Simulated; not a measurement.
Crystal: TlNi2S2.

```
Tl Ni S
1.0
    -1.89600    1.89600    6.38500
     1.89600   -1.89600    6.38500
     1.89600    1.89600   -6.38500
Tl Ni S
1 2 2
Direct
  0.00000 0.00000 0.00000
  0.25000 0.75000 0.50000
  0.75000 0.25000 0.50000
  0.64000 0.64000 0.00000
  0.36000 0.36000 0.00000
```

```yaml
Program: an electronic-structure code
Task: relaxation of cell and atoms
Functional: PBE
Potentials_or_basis: built-in PAW
Cutoff: "420 eV (not typed: the program's choice for these potentials)"
k_mesh: 10 × 10 × 10
Occupations: fermi-dirac, width 0.05 eV
Spin: collinear spin, ferromagnetic start
Starting_moments: "[0.0, 1.0, 1.0, 0.0, 0.0] μB"
```

At the start: volume 18.36 Å³/atom.

Task: Where does the relaxation end?

Result: It ends after 7 steps and the volume is 18.75 Å³/atom (+2.1 %); space group I4/mmm (No. 139, to 0.05 Å); moment 0.00 μB per cell.

The path:
```
step  energy change (eV)  largest force (eV/Å)  volume (Å³)
   1              0.0000                1.5344        91.81
   2             -0.2471                0.9969        95.03
   3             -0.3688                0.0067        92.86
   4             -0.3708                0.0074        93.62
   5             -0.3714                0.0022        93.85
   6             -0.3715                0.0016        93.73
   7             -0.3719                0.0015        93.73
```

Final structure:
```cif
data_structure
_symmetry_space_group_name_H-M 'P 1'
_symmetry_Int_Tables_number 1
_cell_length_a 7.0135
_cell_length_b 7.0135
_cell_length_c 7.0135
_cell_angle_alpha 148.529
_cell_angle_beta 148.529
_cell_angle_gamma 45.105
_cell_volume 93.73
loop_
_atom_site_label
_atom_site_type_symbol
_atom_site_fract_x
_atom_site_fract_y
_atom_site_fract_z
_atom_site_occupancy
Tl1 Tl 0.00000 0.00000 0.00000 1
Ni1 Ni 0.25000 0.75000 0.50000 1
Ni2 Ni 0.75000 0.25000 0.50000 1
S1 S 0.65748 0.65748 0.00000 1
S2 S 0.34252 0.34252 0.00000 1
```

Caveat: the plane-wave basis is chosen anew once the cell has moved, so the energies of steps on either side of that aren't comparable; the starting moments weren't kept.

Time and hardware: the PBE cell relaxation behind this (5 atoms in its input) took 2.9 min of wall time on 2 threads of Intel Xeon Platinum 8488C (Sapphire Rapids), with a peak memory of 0.82 GiB. Launch command: `dft run input.yaml --threads 2 --pin off --max-ram 5632MiB --backend cpu --events-out ev --progress --plain --runs-dir out`. The host was shared, so the time is rough. The program was a development build.
